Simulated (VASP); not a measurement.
# CsBr (Pm-3m) in VASP: single point with PBEsol

Aim: the single point of CsBr with PBEsol.

All numbers are computed with VASP 6.6.1; they aren't measurements. Logs are shortened: lines on timing, memory, paths and dates and some standing lists are left out, and cuts for length are marked.

## 1. The cell of the first run

The structure is cubic, space group Pm-3m (No. 221). The conventional cell has a = 4.326 Å, b = 4.326 Å, c = 4.326 Å, α = 90.00°, β = 90.00°, γ = 90.00°. Within 4.9 Å of Cs (site symmetry m-3m) lie 8 Br at 3.75 Å and 6 Cs at 4.33 Å. Within 4.9 Å of Br (site symmetry m-3m) lie 8 Cs at 3.75 Å and 6 Br at 4.33 Å.

## 2. Single point, PBEsol

INCAR

```
PREC = Accurate
ENCUT = 520
EDIFF = 1E-6
ISMEAR = 0
SIGMA = 0.01
LREAL = False
LASPH = True
NELM = 100
ALGO = Normal
ISIF = 2
LWAVE = False
LCHARG = False
GGA = PS
NBANDS = 15
LUSENCCL = False
```

KPOINTS

```
regular mesh
0
Gamma
  4 4 4
```

POSCAR

```
CsBr
1.0
    4.3256222200      0.0000000000      0.0000000000
    0.0000000000      4.3256222200      0.0000000000
    0.0000000000      0.0000000000      4.3256222200
Cs Br
1 1
Direct
    0.0000000000      0.0000000000      0.0000000000
    0.5000000000      0.5000000000      0.5000000000
```

Potentials or basis: VASP PAW PBE potentials, release 64 (Cs_sv, Br).

Launch:

```
$ cat potpaw_PBE.64/Cs_sv/POTCAR potpaw_PBE.64/Br/POTCAR > POTCAR
$ mpirun -np 1 vasp_std > vasp.out
```

OUTCAR:

```text
PREC = Accurate
   ENCUT = 520
   EDIFF = 1E-6
   ISMEAR = 0
   LREAL = False
   LASPH = True
   NELM = 100
   ISIF = 2
   GGA = PS

 ion  position               nearest neighbor table
   1  0.000  0.000  0.000-
   2  0.500  0.500  0.500-

  LATTYP: Found a simple cubic cell.
 ALAT       =     4.3256222200

  Lattice vectors:

 A1 = (   4.3256222200,   0.0000000000,   0.0000000000)
 A2 = (   0.0000000000,   4.3256222200,   0.0000000000)
 A3 = (   0.0000000000,   0.0000000000,   4.3256222200)

Analysis of symmetry for initial positions (statically):
=====================================================================
 Subroutine PRICEL returns:
 Original cell was already a primitive cell.

 Routine SETGRP: Setting up the symmetry group for a
 simple cubic supercell.

 Subroutine GETGRP returns: Found 48 space group operations
 (whereof 48 operations were pure point group operations)
 out of a pool of 48 trial point group operations.

The static configuration has the point symmetry O_h .

Analysis of symmetry for dynamics (positions and initial velocities):
=====================================================================
 Subroutine PRICEL returns:
 Original cell was already a primitive cell.

 Routine SETGRP: Setting up the symmetry group for a
 simple cubic supercell.

 Subroutine GETGRP returns: Found 48 space group operations
 (whereof 48 operations were pure point group operations)
 out of a pool of 48 trial point group operations.

The dynamic configuration has the point symmetry O_h .

 Subroutine INISYM returns: Found 48 space group operations
 (whereof 48 operations are pure point group operations),
 and found     1 'primitive' translations

----------------------------------------------------------------------------------------

                                     Primitive cell

  volume of cell :      80.9368

  direct lattice vectors                    reciprocal lattice vectors
     4.325622220  0.000000000  0.000000000     0.231180614  0.000000000  0.000000000
     0.000000000  4.325622220  0.000000000     0.000000000  0.231180614  0.000000000
     0.000000000  0.000000000  4.325622220     0.000000000  0.000000000  0.231180614

  length of vectors
     4.325622220  4.325622220  4.325622220     0.231180614  0.231180614  0.231180614

  position of ions in fractional coordinates (direct lattice)
     0.000000000  0.000000000  0.000000000
     0.500000000  0.500000000  0.500000000

  ion indices of the primitive-cell ions
   primitive index   ion index
                 1           1
                 2           2

----------------------------------------------------------------------------------------

 KPOINTS: regular mesh

Automatic generation of k-mesh.
 Grid dimensions read from file:
 generate k-points for:    4    4    4

 Generating k-lattice:

  Cartesian coordinates                     Fractional coordinates (reciprocal lattice)
     0.057795153  0.000000000  0.000000000     0.250000000  0.000000000  0.000000000
     0.000000000  0.057795153  0.000000000     0.000000000  0.250000000  0.000000000
     0.000000000  0.000000000  0.057795153     0.000000000  0.000000000  0.250000000

  Length of vectors
     0.057795153  0.057795153  0.057795153

  Shift w.r.t. Gamma in fractional coordinates (k-lattice)
     0.000000000  0.000000000  0.000000000

 Subroutine IBZKPT returns following result:
 ===========================================

 Found     10 irreducible k-points:

 Following reciprocal coordinates:
            Coordinates               Weight
  0.000000  0.000000  0.000000      1.000000
  0.250000  0.000000  0.000000      6.000000
  0.500000  0.000000  0.000000      3.000000
  0.250000  0.250000  0.000000     12.000000
  0.500000  0.250000  0.000000     12.000000
  0.500000  0.500000  0.000000      3.000000
  0.250000  0.250000  0.250000      8.000000
  0.500000  0.250000  0.250000     12.000000
  0.500000  0.500000  0.250000      6.000000
  0.500000  0.500000  0.500000      1.000000
   k-points           NKPTS =     10   k-points in BZ     NKDIM =     10   number of bands    NBANDS=     15
   number of dos      NEDOS =    301   number of ions     NIONS =      2
   total plane-waves  NPLWV =  32768
   dimension x,y,z NGX =    32 NGY =   32 NGZ =   32
   dimension x,y,z NGXF=    64 NGYF=   64 NGZF=   64
   ions per type =               1   1
   NGX,Y,Z   is equivalent  to a cutoff of  12.30, 12.30, 12.30 a.u.
   NGXF,Y,Z  is equivalent  to a cutoff of  24.60, 24.60, 24.60 a.u.
 SYSTEM =  unknown system
   PREC   = accura    normal or accurate (medium, high low for compatibility)
   ISTART =      0    job   : 0-new  1-cont  2-samecut
   ICHARG =      2    charge: 1-file 2-atom 10-const
   ISPIN  =      1    spin polarized calculation?
   LNONCOLLINEAR =      F non collinear calculations
   LSORBIT =      F    spin-orbit coupling
   LASPH  =      T    aspherical Exc in radial PAW
   ENCUT  =  520.0 eV  38.22 Ry    6.18 a.u.   8.04  8.04  8.04*2*pi/ulx,y,z
   NELM   =    100;   NELMIN=  2; NELMDL= -5     # of ELM steps
   EDIFF  = 0.1E-05   stopping-criterion for ELM
   LREAL  =      F    real-space projection
   EDIFFG = 0.1E-04   stopping-criterion for IOM
   NSW    =      0    number of steps for IOM
   IBRION =     -1    ionic relax: 0-MD 1-quasi-New 2-CG
   NFREE  =      0    steps in history (QN), initial steepest desc. (CG)
   ISIF   =      2    stress and relaxation
   ISYM   =      2    0-nonsym 1-usesym 2-fastsym
   POTIM  = 0.5000    time-step for ionic-motion
   TEBEG  =    0.0;   TEEND  =   0.0 temperature during run
   PSTRESS=    0.0 pullay stress
   NELECT =      16.0000    total number of electrons
   NUPDOWN=      -1.0000    fix difference up-down
   EMIN   =  10.00;   EMAX   =-10.00  energy-range for DOS
   EFERMI =   0.00;   METHOD = LEGACY
   ISMEAR =     0;   SIGMA  =   0.01  broadening in eV -4-tet -1-fermi 0-gaus
   EFERMI_NEDOS =   21; number of points for ismear=-14 and -15
   IALGO  =     38    algorithm
   IMIX   =      4    mixing-type and parameters
     AMIX     =   0.40;   BMIX     =  1.00
     AMIX_MAG =   1.60;   BMIX_MAG =  1.00
  volume/ion in A,a.u.               =      40.47       273.09
  Fermi-wavevector in a.u.,A,eV,Ry     =   0.953673  1.802181 12.374397  0.909493
  Thomas-Fermi vector in A             =   2.082350
   LORBIT       =      0    0 simple, 1 ext, 2 COOP (PROOUT), +10 PAW based schemes
   GGA     = PS    functional components
   LHFCALC =     F    Hartree Fock is set to
   AEXX    =    0.0000 exact exchange contribution
   IVDW    =     0    specifies the selected vdW correction
   LEPSILON=     F    determine dielectric tensor
   LRPA    =     F    only Hartree local field effects (RPA)
 non-spin polarized calculation
 Gauss-broadening in eV      SIGMA  =   0.01
  energy-cutoff  :      520.00
  volume of cell :       80.94
 maximum number of plane-waves:      2201
   NGX = 17   NGY = 17   NGZ = 17

 number of electron      16.0000002 magnetization

 Free energy of the ion-electron system (eV)
  ---------------------------------------------------
  ext. energy  EPLUGINS =         0.00000000
  ---------------------------------------------------
  free energy    TOTEN  =        -6.33587902 eV

  energy without entropy =       -6.33587902  energy(sigma->0) =       -6.33587902

 E-fermi :  -0.4856     XC(G=0):  -8.1518

 val. band max:       -0.5398350039   @ k =   0.5000   0.5000   0.0000
 cond. band min:       3.6809971793   @ k =   0.0000   0.0000   0.0000
 fundamental gap:      4.2208321833
 Fermi energy:        -0.4856288967

 k-point     1 :       0.0000    0.0000    0.0000
  band No.  band energies     occupation
      1     -20.3372      2.00000
      2     -12.8928      2.00000
      3      -6.9232      2.00000
      4      -6.9232      2.00000
      5      -6.9232      2.00000
      6      -0.5497      2.00000
      7      -0.5497      2.00000
      8      -0.5497      2.00000
      9       3.6810      0.00000
     10       4.2871      0.00000
     11       4.2871      0.00000
     12       8.4725      0.00000
     13       8.4725      0.00000
     14       8.4725      0.00000
     15      11.3879      0.00000

 k-point     2 :       0.2500    0.0000    0.0000
  band No.  band energies     occupation
      1     -20.3131      2.00000
      2     -12.8976      2.00000
      3      -7.1221      2.00000
      4      -6.8744      2.00000
      5      -6.8744      2.00000
      6      -1.2956      2.00000
      7      -0.6452      2.00000
      8      -0.6452      2.00000
      9       4.6703      0.00000
     10       4.9714      0.00000
     11       5.5052      0.00000
     12       8.2182      0.00000
     13       8.2182      0.00000
     14       8.7689      0.00000
     15       9.1423      0.00000

 k-point     3 :       0.5000    0.0000    0.0000
  band No.  band energies     occupation
      1     -20.2887      2.00000
      2     -12.9044      2.00000
      3      -7.2976      2.00000
      4      -6.8240      2.00000
      5      -6.8240      2.00000
      6      -1.8544      2.00000
      7      -0.7451      2.00000
      8      -0.7451      2.00000
      9       5.2889      0.00000
     10       6.5293      0.00000
     11       6.9019      0.00000
     12       7.6375      0.00000
     13       8.1936      0.00000
     14       8.1936      0.00000
     15       9.1770      0.00000
[... 91 lines left out ...]
 k-point     9 :       0.5000    0.5000    0.2500
  band No.  band energies     occupation
      1     -20.2272      2.00000
      2     -12.7587      2.00000
      3      -7.3987      2.00000
      4      -7.3987      2.00000
      5      -7.0480      2.00000
      6      -1.4103      2.00000
      7      -1.4103      2.00000
      8      -1.1884      2.00000
      9       5.9855      0.00000
     10       6.1579      0.00000
     11       6.8940      0.00000
     12       6.8940      0.00000
     13       9.4574      0.00000
     14       9.4574      0.00000
     15      10.5777      0.00000

 k-point    10 :       0.5000    0.5000    0.5000
  band No.  band energies     occupation
      1     -20.2074      2.00000
      2     -12.7221      2.00000
      3      -7.3097      2.00000
      4      -7.3097      2.00000
      5      -7.3097      2.00000
      6      -1.6908      2.00000
      7      -1.6908      2.00000
      8      -1.6908      2.00000
      9       7.5914      0.00000
     10       7.5914      0.00000
     11       7.5914      0.00000
     12       8.3573      0.00000
     13       8.3573      0.00000
     14       8.3573      0.00000
     15      10.6811      0.00000

------------------------ aborting loop because EDIFF is reached ----------------------------------------

  FORCE on cell =-STRESS in cart. coord.  units (eV):
  Direction    XX          YY          ZZ          XY          YZ          ZX
  --------------------------------------------------------------------------------------
  -------------------------------------------------------------------------------------
  Total       -0.3711975     -0.3711975     -0.3711975      0.0000000      0.0000000     -0.0000000
  in kB       -7.3480113     -7.3480113     -7.3480113      0.0000000      0.0000000     -0.0000000
  external PRESSURE =      -7.3480113 kB  Pullay stress =       0.0000000 kB

 VOLUME and BASIS-vectors are now :
 -----------------------------------------------------------------------------
  energy-cutoff  :      520.00
  volume of cell :       80.94
      direct lattice vectors                 reciprocal lattice vectors
     4.325622220  0.000000000  0.000000000     0.231180614  0.000000000  0.000000000
     0.000000000  4.325622220  0.000000000     0.000000000  0.231180614  0.000000000
     0.000000000  0.000000000  4.325622220     0.000000000  0.000000000  0.231180614

 POSITION                                       TOTAL-FORCE (eV/Angst)
 -----------------------------------------------------------------------------------
      0.00000      0.00000      0.00000         0.000000      0.000000      0.000000
      2.16281      2.16281      2.16281         0.000000      0.000000      0.000000
 -----------------------------------------------------------------------------------
    total drift:                                0.000000      0.000000     -0.000000

  FREE ENERGIE OF THE ION-ELECTRON SYSTEM (eV)
  ---------------------------------------------------
  free  energy   TOTEN  =        -6.3358790226 eV

  energy  without entropy=       -6.3358790226  energy(sigma->0) =       -6.33587902
```

It took 17 s on 1 × NVIDIA H100 80GB with 1 thread of Intel Xeon Platinum 8481C at 2.70GHz (Sapphire Rapids), shared host; peak memory 1.1 GiB.

Results:

* Free energy: -6.3359 eV
* Pressure: -0.7 GPa
* Band gap on the k mesh: 4.22 eV (least direct gap 4.23 eV)

Caveat: the PAW data sets were made with another functional, which shifts forces and pressure a little; spin-orbit coupling is left out, which moves the levels of the heavy elements.
